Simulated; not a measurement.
**CaCl$_{2}$: pressure against volume**

CaCl$_{2}$, Pnnm, a = 6.428 Å, b = 6.483 Å, c = 4.195 Å. The program: PBE, PAW, 420 eV, Γ-centred 4×4×6 mesh on 6 atoms, Gaussian smearing 0.02 eV; no spin polarisation. Shape and atoms are relaxed at each volume; pressure is positive in compression.

```
V (Å³/atom) P (GPa)
     25.637     3.76
     26.511     2.42
     27.385        ?
     28.259     0.61
     29.133     0.00
     30.007    -0.84
     30.881    -1.59
     32.046    -2.31
```

**Question.** Take V0 = 29.133 Å³/atom, fit the third-order Birch–Murnaghan form to the other rows, and predict the missing pressure.

**Answer.** With the Eulerian strain f = ½[(V0/V)^(2/3) − 1] and y = P/[3f(1 + 2f)^(5/2)], the form is the line y = B0 + 1.5 B0 (B0′ − 4) f. Rows (f, y): 0.04448, 22.8; 0.03245, 21.2; 0.01026, 18.8; -0.00976, 30.1; -0.01905, 30.7; -0.03078, 29.3. Means f = 0.004600, y = 25.483; Σ(Δf)² = 0.004415, ΣΔfΔy = -0.5888; the slope is their ratio. y = 26.10 − 133.4 f GPa, so B0 = 26.1 GPa and B0′ = 4 + 2 × (-133.4)/(3 × 26.10) = 0.59. At V = 27.385, f = 0.02106, y = 23.29 and P = 1.63 GPa. The run gave 1.45 GPa, so the fit is 0.18 GPa too high, within the rms miss on the fitted rows (0.20 GPa). With a term in f² added B0′ becomes -0.65, so this figure hangs on the form. A B0′ outside 2 to 8 is unusual except in layered or molecular crystals, and here it hangs on few rows.

Cost: 8 runs of about 7.9 core-minutes in all, on Intel Xeon Platinum 8488C (Sapphire Rapids) (shared hosts).